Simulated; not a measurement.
# NaHg2 (P1) in the unnamed code: convergence with smearing width

Aim: find how far smearing width must go before the results for NaHg2 settle, at LDA. This setting moves, with any that are tied to it; all else stays.

All numbers are computed with the unnamed code; they aren't measurements. Logs are shortened: lines on timing, memory, paths and dates and some standing lists are left out, and cuts for length are marked.

### Step 1. The cell of the first run

The typed cell holds 3 atoms: a = 5.029 Å, b = 5.029 Å, c = 3.230 Å, α = 90.00°, β = 90.00°, γ = 120.00°.

The cell isn't the ideal one: atoms moved at random, drawn with an rms of 0.05 Å.

### Step 2. With smearing width 0.3 eV

The input, input.yaml:

```yaml
crystal:
  lattice:
    - [5.029, 0.0, 0.0]
    - [-2.5145, 4.3552417556, 0.0]
    - [0.0, 0.0, 3.2304]
  atoms:
    - { symbol: Hg, position: [0.683405, 0.345675, 0.525282] }
    - { symbol: Hg, position: [0.337389, 0.669681, 0.484804] }
    - { symbol: Na, position: [0.001557, 0.010126, 0.005968] }
hamiltonian:
  xc: lda
  pseudopotentials: { kind: paw, source: jth, xc_functional: pbe }
kpoints:
  mp_grid: { grid: [5, 5, 6] }
scf:
  occupations: { method: cold, width: 0.3 }
output:
  forces: true
  stress: true
  eigenvalues: true
```

Potentials or basis: JTH PAW.

Launch:

```sh
$ dft run input.yaml --threads 2 --pin off --max-ram 5632MiB --backend cpu --events-out ev --progress --plain --runs-dir out
```

The program printed:

```text
Warning: the checks of this Hg dataset prove no rule for summing its radial tables, as where they were carried onto another mesh than they were made on, and Gregory's rule is taken, under which a leading mesh point left out moves its sums only by what lay on the interval it spanned. That does not make them correct, and they differ from Quantum ESPRESSO's on this file; a re-export a fraction of a mesh step off can move them. hamiltonian.pseudopotentials.radial_quadrature: simpson_from_first_knot sums it by `pw.x`'s rule; on a PAW file no value gives `pw.x`'s numbers. What more to know: hamiltonian.pseudopotentials.radial_quadrature, in the input reference
Warning: the checks of this Na dataset prove no rule for summing its radial tables, as where they were carried onto another mesh than they were made on, and Gregory's rule is taken, under which a leading mesh point left out moves its sums only by what lay on the interval it spanned. That does not make them correct, and they differ from Quantum ESPRESSO's on this file; a re-export a fraction of a mesh step off can move them. hamiltonian.pseudopotentials.radial_quadrature: simpson_from_first_knot sums it by `pw.x`'s rule; on a PAW file no value gives `pw.x`'s numbers. What more to know: hamiltonian.pseudopotentials.radial_quadrature, in the input reference
Warning: RAYON_NUM_THREADS=2 ignored (pool sized by the plan → 2); use --threads N
Engine: dft, aarch64-unknown-linux-gnu
Pseudopotentials: kind: paw
Pseudopotential: Hg, paw, valence charge 12, recommended cutoff 870 eV (normal), Hg.paw
Pseudopotential: Na, paw, valence charge 9, recommended cutoff 1440 eV (normal), Na.paw
Functional definition: SPW92
  exchange = slater_x
  correlation = pw_c
Crystal: 3 atoms, lattice volume = 70.754 Å³
Basis set: ecut = 1440 eV, 8779 PW (Γ)
Bands: 21, of which v1, the nominal top of the filled ones, is band 17 counted from 1 (16 counted from 0)
Symmetry: 1 space group operations
Space group: P1 (ITA 1), of the structure as read, at distance tolerance 4.1e-5 Å
k-points: 76 of 150 (time reversal used)
Non-local potential: Hg, projectors of the file, l = 0: 2, l = 1: 2, l = 2: 2
Non-local potential: Na, projectors of the file, l = 0: 2, l = 1: 2
PAW form: soft (Blöchl's): semilocal exchange-correlation on the pseudo side does not see the compensation charge
PAW frozen core: Na, regenerated for the run's functional, and the local potential with it (the file was generated under x = pbe(κ = 0.804, μ = 0.2195149727645171), c = pbe(β = 0.06672455060314922))
PAW one-centre angular grid: Hg, 590 points (default); XC on 64 Gauss nodes
PAW one-centre angular grid: Na, 110 points (default); XC on 64 Gauss nodes
Initial density: superposition of atomic densities (chi_scale 0.1, normalization cell, long waves kept (reshape's long-wave potential 0.00 eV rms))
Initial wavefunctions: pseudopotential atomic-orbital guess
Functional: x = slater, c = lda
SCF iter   1: F=—  HF=-22796.998412 eV  |F-HF|=—  |Δ(HF+E_count)|=         —  Δρ=5.41e-2  dr2=3.30e0  ethr=3.10e-3  ⟨swp⟩=7.3  Hψ=9908  notcnv=0
preconditioner: auto → none  [metal: Δε(μ)=0.086 eV  Ē_g=9.246 eV  σ=0.300 eV  W_gap=0.20  n_scr=8 (ndim 8)  ℏωp=22.1 eV  f_vac=0.000  D(μ)=1.01/eV (n_scr^D=6)  sad-step TF]
SCF iter   2: F=—  HF=-22796.122522 eV  |F-HF|=—  |Δ(HF+E_count)|=   8.76e-1  S|Δr|=    0.00e0  Δρ=2.29e-2  dr2=8.56e-1  ethr=3.10e-3  ⟨swp⟩=2.1  Hψ=3724  notcnv=0  defer=3
SCF iter   3: F=—  HF=-22795.630497 eV  |F-HF|=—  |Δ(HF+E_count)|=   4.92e-1  S|Δr|=    0.00e0  Δρ=5.35e-3  dr2=2.03e-2  ethr=2.59e-3  ⟨swp⟩=2.1  Hψ=2842  notcnv=0  defer=3
SCF iter   4: F=—  HF=-22795.619042 eV  |F-HF|=—  |Δ(HF+E_count)|=   1.15e-2  S|Δr|=    0.00e0  Δρ=2.85e-3  dr2=2.42e-3  ethr=6.16e-5  ⟨swp⟩=2.4  Hψ=3556  notcnv=0  defer=2
SCF iter   5: F=—  HF=-22795.620456 eV  |F-HF|=—  |Δ(HF+E_count)|=   1.41e-3  S|Δr|=    0.00e0  Δρ=1.19e-3  dr2=2.66e-4  ethr=7.33e-6  ⟨swp⟩=2.1  Hψ=2807  notcnv=0  defer=2
SCF iter   6: F=—  HF=-22795.620707 eV  |F-HF|=—  |Δ(HF+E_count)|=   2.51e-4  S|Δr|=    0.00e0  Δρ=1.61e-4  dr2=2.12e-5  ethr=8.05e-7  ⟨swp⟩=2.0  Hψ=2846  notcnv=0  defer=2
SCF iter   7: F=—  HF=-22795.620720 eV  |F-HF|=—  |Δ(HF+E_count)|=   1.23e-5  S|Δr|=    0.00e0  Δρ=3.96e-5  dr2=1.97e-6  ethr=6.43e-8  ⟨swp⟩=2.5  Hψ=2684  notcnv=0  defer=2
SCF iter   8: F=-22795.620719 eV  HF=-22795.620719 eV  |F-HF|=5.78e-8  |Δ(HF+E_count)|=   6.86e-7  S|Δr|=    0.00e0  Δρ=7.11e-6  dr2=5.32e-8  ethr=3.03e-10  ⟨swp⟩=6.6  Hψ=10888  notcnv=0
SCF 1 converged in 8 iterations: F = -22795.620719 eV  dr2 = 5.32e-8
SCF converged after 8 iterations
Stability not checked: this state was not tested for a lower state beside it, because cold or Methfessel-Paxton smearing, or corrected tetrahedra, fill the levels in a way that the test cannot read (fill_not_monotonic; see scf.lower_state_search)
Free energy (F): -22795.620719 eV
Harris-Foulkes:  -22795.620719 eV  (|F-HF|=5.78e-8)
Internal energy: -22795.622402 eV  (E = F + TS)
E sigma→0 (E₀):  -22795.621280 eV
Entropy (-TS):   0.001683 eV (0.561 meV/atom)
Fermi energy:    9.048137 eV
--- Per-component energies (eV) ---
  E_band       = -111.882365
  E_kinetic    = 792.871165
  E_local      = -1972.187827  (includes V_loc(G=0)·N_el)
  E_nonlocal   = 3.260320
  E_hartree    = 832.662578
  E_xc         = -245.891141
  E_vxc        = -306.762200  (∫ρ·V_xc dr)
  E_paw        = -19564.988129  (= ΣΔE_a)
  E_vpaw       = -294.385402  (= ΣTr[D̂ρ^β])
  E_aug_tail   = 0.000028  (compensation charges beyond the density's cutoff)
  E_ewald      = -2641.490272
  E_core_change = 0.140877  (= ΣΔE_core)
  E_smearing   = 0.001683  (= −TS)
  E_closure    = -0.000000  (closes the sum)
  Σ components = -22795.620719   (vs F -22795.620719, Δ=0.00e0)
--- Forces (eV/Å), atoms counted from 1 ---
  atom   1  Hg    -0.17961679    -0.12711878    -0.05142289
  atom   2  Hg     0.12321246     0.14345932     0.05349117
  atom   3  Na     0.05616210    -0.01623545    -0.00207150
  max |Σ_I F_I| component: 2.42e-4 eV/Å
--- Stress (GPa, compression-positive) ---
       -1.790567       0.259062      -0.022530
        0.259062      -2.272677      -0.018537
       -0.022530      -0.018538      -3.029798
  P = ⅓ Tr σ = -2.3643 GPa (-23.643 kbar)
--- Band table (eV; the first three rows and the last of 76) ---
  k-point 0: bands = ["-42.9275", "-15.4349", "-15.4322", "-15.4271", "0.6483", "1.1319", "1.6199", "1.6684", "1.6706", "1.9080", "1.9338", "2.0899", "2.1473", "2.6243", "2.6866", "8.8359", "10.1524", "10.3323", "12.6259", "12.8631", "12.9629"]
  k-point 1: bands = ["-42.9262", "-15.4477", "-15.4324", "-15.4297", "0.8291", "1.5855", "1.6226", "1.6704", "1.8477", "1.8858", "2.0053", "2.0313", "2.0469", "2.5182", "2.5859", "9.1019", "10.7048", "10.8809", "13.0159", "13.1830", "13.2560"]
  k-point 2: bands = ["-42.9238", "-15.4888", "-15.4274", "-15.4247", "1.0368", "1.4776", "1.5630", "1.7104", "1.7592", "2.0317", "2.0763", "2.3103", "2.3862", "2.7563", "3.1573", "9.3762", "10.1632", "12.0253", "12.2058", "14.1036", "14.2836"]
  k-point 75: bands = ["-42.9262", "-15.4476", "-15.4329", "-15.4306", "1.0358", "1.2920", "1.3773", "1.7774", "1.8175", "1.8556", "2.0523", "2.3929", "2.6022", "2.7263", "2.9081", "5.7089", "8.2740", "12.4546", "13.3568", "14.3873", "17.3995"]
```

Wall time 29 s (2 threads of Arm Neoverse V1, shared host); peak memory 0.82 GiB.

What came out:

| Property | Result |
| --- | --- |
| Free energy | -22795.6207 eV |
| Pressure | -2.4 GPa |
| Largest force | 0.226 eV/Å |
| Band gap on the k mesh | none (metal or under the smearing width) |

### Step 3. With smearing width 0.2 eV

Changes to input.yaml since step 2:

```diff
@@ -15,3 +15,3 @@
 scf:
-  occupations: { method: cold, width: 0.3 }
+  occupations: { method: cold, width: 0.2 }
 output:
```

Potentials or basis: JTH PAW.

Launch:

```sh
$ dft run input.yaml --threads 2 --pin off --max-ram 5632MiB --backend cpu --events-out ev --progress --plain --runs-dir out
```

Wall time 29 s (2 threads of Arm Neoverse V1, shared host); peak memory 0.83 GiB.

What came out:

- Free energy: -22795.6208 eV
- Pressure: -2.4 GPa
- Largest force: 0.225 eV/Å
- Band gap on the k mesh: none (metal or under the smearing width)

### Step 4. With smearing width 0.15 eV

Changes to input.yaml since step 3:

```diff
@@ -15,3 +15,3 @@
 scf:
-  occupations: { method: cold, width: 0.2 }
+  occupations: { method: cold, width: 0.15 }
 output:
```

Launch:

```sh
$ dft run input.yaml --threads 2 --pin off --max-ram 5632MiB --backend cpu --events-out ev --progress --plain --runs-dir out
```

It took 29 s on 2 threads of Arm Neoverse V1, shared host; peak memory 0.83 GiB.

Results:

```
Free energy            : -22795.6203 eV
Pressure               : -2.4 GPa
Largest force          : 0.226 eV/Å
Band gap on the k mesh : none (metal or under the smearing width)
```

### Step 5. With smearing width 0.1 eV

Changes to input.yaml since step 4:

```diff
@@ -15,3 +15,3 @@
 scf:
-  occupations: { method: cold, width: 0.15 }
+  occupations: { method: cold, width: 0.1 }
 output:
```

Launch:

```sh
$ dft run input.yaml --threads 2 --pin off --max-ram 5632MiB --backend cpu --events-out ev --progress --plain --runs-dir out
```

Wall time 29 s (2 threads of Arm Neoverse V1, shared host); peak memory 0.82 GiB.

What came out:

```yaml
Free_energy: -22795.6195 eV
Pressure: -2.4 GPa
Largest_force: 0.230 eV/Å
Band_gap_on_the_k_mesh: none (metal or under the smearing width)
```

### Step 6. With smearing width 0.05 eV

Changes to input.yaml since step 5:

```diff
@@ -15,3 +15,3 @@
 scf:
-  occupations: { method: cold, width: 0.1 }
+  occupations: { method: cold, width: 0.05 }
 output:
```

Potentials or basis: JTH PAW.

Launch:

```sh
$ dft run input.yaml --threads 2 --pin off --max-ram 5632MiB --backend cpu --events-out ev --progress --plain --runs-dir out
```

It took 30 s on 2 threads of Arm Neoverse V1, shared host; peak memory 0.83 GiB.

Results (log left out):

- Free energy: -22795.6185 eV
- Pressure: -2.5 GPa
- Largest force: 0.236 eV/Å
- Band gap on the k mesh: none (metal or under the smearing width)

### Step 7. With smearing width 0.025 eV

Changes to input.yaml since step 6:

```diff
@@ -15,3 +15,3 @@
 scf:
-  occupations: { method: cold, width: 0.05 }
+  occupations: { method: cold, width: 0.025 }
 output:
```

Launch:

```sh
$ dft run input.yaml --threads 2 --pin off --max-ram 5632MiB --backend cpu --events-out ev --progress --plain --runs-dir out
```

It took 29 s on 2 threads of Arm Neoverse V1, shared host; peak memory 0.83 GiB.

Results (log left out):

```yaml
Free_energy: -22795.6180 eV
Pressure: -2.5 GPa
Largest_force: 0.233 eV/Å
Band_gap_on_the_k_mesh: none (metal or under the smearing width)
```

### Step 8. With smearing width 0.01 eV

Changes to input.yaml since step 7:

```diff
@@ -15,3 +15,3 @@
 scf:
-  occupations: { method: cold, width: 0.025 }
+  occupations: { method: cold, width: 0.01 }
 output:
```

Launch:

```sh
$ dft run input.yaml --threads 2 --pin off --max-ram 5632MiB --backend cpu --events-out ev --progress --plain --runs-dir out
```

Run time: 29 s. Hardware: 2 threads of Arm Neoverse V1, shared host; peak memory 0.82 GiB.

Results (log left out):

* Free energy: -22795.6177 eV
* Pressure: -2.5 GPa
* Largest force: 0.232 eV/Å
* Band gap on the k mesh: none (metal or under the smearing width)

### Step 9. With smearing width 0.005 eV

Changes to input.yaml since step 8:

```diff
@@ -15,3 +15,3 @@
 scf:
-  occupations: { method: cold, width: 0.01 }
+  occupations: { method: cold, width: 0.005 }
 output:
```

Potentials or basis: JTH PAW.

Launch:

```sh
$ dft run input.yaml --threads 2 --pin off --max-ram 5632MiB --backend cpu --events-out ev --progress --plain --runs-dir out
```

Run time: 28 s. Hardware: 2 threads of Arm Neoverse V1, shared host; peak memory 0.83 GiB.

Results (log left out):

```
Free energy            : -22795.6177 eV
Pressure               : -2.5 GPa
Largest force          : 0.232 eV/Å
Band gap on the k mesh : none (metal or under the smearing width)
```

### Step 10. Result

```
smearing width  energy less the tightest run, at zero smearing (meV/atom)  pressure (GPa)  largest force (eV/Å)  SCF cycles  CPU time (s)  peak memory (GiB)
        0.3 eV                                                      -1.20           -2.36                 0.226           8            57               0.82
        0.2 eV                                                      -0.91           -2.39                 0.225           8            57               0.83
       0.15 eV                                                      -0.64           -2.41                 0.226           8            58               0.83
        0.1 eV                                                      -0.40           -2.45                 0.230           8            58               0.82
       0.05 eV                                                      -0.18           -2.48                 0.236           8            59               0.83
      0.025 eV                                                      -0.06           -2.48                 0.233           8            57               0.83
       0.01 eV                                                       0.00           -2.48                 0.232           8            57               0.82
      0.005 eV                                                       0.00           -2.48                 0.232           8            56               0.83
```

Against the tightest run, the energy stays within 1 meV/atom from 0.2 eV on; the pressure stays within 0.1 GPa from 0.2 eV on; the largest force stays within 0.005 eV/Å from 0.1 eV on. Narrower smearing needs a denser k mesh, so at a fixed mesh the narrowest width isn't the most accurate. The tightest run that finished is the yardstick and may itself not be fully converged.
